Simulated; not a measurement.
Crystal: Nb2O5.

```
CELL_PARAMETERS angstrom
6.50374 -1.92941 0.00000
6.50374 1.92941 0.00000
-0.05884 0.00000 4.01819
ATOMIC_POSITIONS crystal
Nb 0.14652 0.14652 0.06806
Nb 0.85348 0.85348 0.93194
O 0.31490 0.31490 0.99457
O 0.68510 0.68510 0.00543
O 0.00000 0.00000 0.00000
O 0.14904 0.14904 0.51563
O 0.85096 0.85096 0.48437
```

The cell comes from a database or a generator and needn't be the stable form of this composition.

Base run:

```yaml
Program: an electronic-structure code
Functional: PBE
Potentials_or_basis: built-in PAW
Cutoff: "420 eV (not typed: the program's choice for these potentials)"
k_mesh: 7 × 7 × 7
Occupations: gaussian, width 0.014 eV
Spin: no spin polarisation
```

Its results: band gap on the k mesh 2.27 eV, indirect (least direct gap 2.85 eV); pressure -2.1 GPa; largest force 0.527 eV/Å.

Question: The run is repeated on the same cell with these changes: functional from PBE to r2SCAN; cutoff from 420 eV (not typed: the program's choice for these potentials) to 500 eV (not typed: the program's choice for these potentials); occupations from gaussian, width 0.014 eV to fermi-dirac, width 0.05 eV. What comes out?

Answer: Band gap on the k mesh 2.66 eV, indirect (least direct gap 3.24 eV); pressure -6.0 GPa; largest force 0.751 eV/Å.

Caveats: odd divisions of the mesh miss points on the zone boundary, where band edges often lie, so the gap on the mesh can be too wide (some runs); the k mesh misses the band edges, so the gap on the mesh is wider than the one along the path (some runs); the PAW data sets come from PBE, with cores solved anew for the run's functional, which leaves a small shift of forces and pressure (some runs).

Wall-clock times with 7 atoms in the input: PBE single point, 5.2 s; r2SCAN band structure, 28 s. They ran on 4 threads of Arm Neoverse V1. Launch command: `dft run input.yaml --threads 4 --pin off --max-ram 11264MiB --backend cpu --events-out ev --progress --plain --runs-dir out`. Each time covers all that its run computed. The hosts were shared with other jobs. The program was a development build.
